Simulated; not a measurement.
Density of states of BaMg2Sb2 (P-3m1, a = 4.708 Å, b = 4.708 Å, c = 7.964 Å, α = 90.00°, β = 90.00°, γ = 120.00°), in states per eV and primitive cell, averaged over bins of 0.3 eV. The calculation used DFT LDA, scalar-relativistic, plane waves, PAW.

Cutoff 420 eV; k points 6×6×4 on the computed 5-atom cell (Γ-centred); Gaussian smearing, width 0.02 eV; no spin polarisation.

The cell is relaxed at this level. The states (both spins) are summed by tetrahedra on a 9×9×6 mesh at the self-consistent density. Energies are bin centres; the table starts no lower than −8 eV and ends at 6 eV, or lower where the solved bands end.

The gap is 0.79 eV at this level, with the zero inside it.

| E − E_F (eV) | total | Sb 5p | Mg 3s | Ba 6s | Sb 5s |
| --- | --- | --- | --- | --- | --- |
| -4.00 | 1.41 | 0.88 | 0.37 | 0.09 | 0.04 |
| -3.70 | 6.11 | 3.82 | 1.60 | 0.19 | 0.30 |
| -3.40 | 3.34 | 2.13 | 0.77 | 0.09 | 0.24 |
| -3.10 | 0.93 | 0.63 | 0.19 | 0.04 | 0.04 |
| -2.80 | 1.14 | 0.87 | 0.13 | 0.06 | 0.03 |
| -2.50 | 1.99 | 1.58 | 0.11 | 0.12 | 0.03 |
| -2.20 | 4.01 | 3.37 | 0.11 | 0.17 | 0.05 |
| -1.90 | 5.77 | 5.04 | 0.08 | 0.09 | 0.04 |
| -1.60 | 5.41 | 4.80 | 0.06 | 0.06 | 0.02 |
| -1.30 | 5.54 | 4.97 | 0.03 | 0.04 | 0.02 |
| -1.00 | 3.31 | 3.02 | 0.01 | 0.01 | 0.01 |
| -0.70 | 0.99 | 0.91 | 0.00 | 0.00 | 0.00 |
| -0.40 | 0.06 | 0.06 | 0.00 | 0.00 | 0.00 |
| -0.10 | 0.00 | 0.00 | 0.00 | 0.00 | 0.00 |
| 0.20 | 0.00 | 0.00 | 0.00 | 0.00 | 0.00 |
| 0.50 | 0.29 | 0.02 | 0.03 | 0.00 | 0.00 |
| 0.80 | 1.27 | 0.09 | 0.08 | 0.02 | 0.01 |
| 1.10 | 1.75 | 0.12 | 0.14 | 0.03 | 0.02 |
| 1.40 | 2.66 | 0.16 | 0.31 | 0.06 | 0.07 |
| 1.70 | 2.55 | 0.17 | 0.30 | 0.10 | 0.07 |
| 2.00 | 3.52 | 0.25 | 0.46 | 0.14 | 0.10 |
| 2.30 | 3.69 | 0.31 | 0.83 | 0.23 | 0.13 |
| 2.60 | 4.90 | 0.45 | 1.04 | 0.25 | 0.17 |
| 2.90 | 5.74 | 0.46 | 0.89 | 0.28 | 0.16 |
| 3.20 | 4.76 | 0.33 | 0.48 | 0.21 | 0.09 |
| 3.50 | 4.70 | 0.32 | 0.43 | 0.21 | 0.06 |
| 3.80 | 3.82 | 0.29 | 0.34 | 0.13 | 0.05 |
| 4.10 | 4.65 | 0.32 | 0.38 | 0.12 | 0.05 |
| 4.40 | 5.43 | 0.24 | 0.24 | 0.14 | 0.03 |
| 4.70 | 3.33 | 0.17 | 0.15 | 0.13 | 0.02 |

The columns after the total are the main Löwdin projections on the occupied valence shells of the potentials; 1 other is left out. The rest of the total lies in those, in shells that are empty in the free atom, which aren't projected, and between the atoms.

Spin-orbit coupling is left out, which matters for the bands of heavy elements.

Run times: 4 timed runs behind this took 1.2 to 76 s of wall time each, on 1 to 4 threads of Arm Neoverse V2 (where recorded). Among them: LDA single point, 76 s on one thread. Launch command of the longest: `dft run input.yaml --threads 1 --pin off --max-ram 2560MiB --backend cpu --events-out ev --progress --plain --runs-dir out`. Some hosts were shared, so the times are rough. The program was a development build.
